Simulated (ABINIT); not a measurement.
Input of an ABINIT 10.8.3 (patched build) run:

File run.abi:

```
# Pseudopotentials
pp_dirpath "./"
pseudos "Gd_sc.hgh, Se.hgh"

# Structure
acell 4.0807132342 4.0807132342 4.0807132342 Angstrom
rprim
     0.0000000000     0.7071067812     0.7071067812
     0.7071067812     0.0000000000     0.7071067812
     0.7071067812     0.7071067812     0.0000000000
ntypat 2
znucl 64 34
natom 2
typat 1 2
xcart
     0.0000000000     0.0000000000     0.0000000000
     5.4528047326     5.4528047326     5.4528047326

# Plane-wave basis
ecut 70.0

# k points
kptopt 1
ngkpt 6 6 6
nshiftk 1
shiftk 0.0 0.0 0.0

# Exchange and correlation
ixc 7

# Bands and occupations
nband 21
occopt 3
tsmear 0.05 eV

# Spin
nsppol 2
spinat
     0.0000000000     0.0000000000     7.0000000000
     0.0000000000     0.0000000000     0.0000000000

# SCF cycle
nstep 100
tolvrs 1.0e-10

# Output
iomode 3
prtwf 0
prtden 0
prteig 0
prtebands 0
prtvol 2
```

Potentials or basis: HGH LDA semicore.

Command:

```bash
$ abinit run.abi > log 2>&1
```

**Question.** What does it give for the band gap on the k mesh?

**Answer.** None (metal or under the smearing width).

**Question.** Predict the site moments.

**Answer.** Gd +7.01; Se -0.06 μB.

**Question.** What does it give for the net moment?

**Answer.** 7.15 μB per cell.

Caveat: spin-orbit coupling is left out, which moves the levels of the heavy elements; HGH potentials are hard and often keep d shells in the core, so these values are rough; a cell with one magnetic atom can't hold antiferromagnetic order, which such compounds often take; without U or exact exchange the f levels are misplaced, which can shift volumes. The state reached can hang on the start; a lower one may exist.

The LDA single point behind this (2 atoms in its input) took 7.6 min of wall time on one thread of Arm Neoverse V2. The host was shared, so the time is rough.
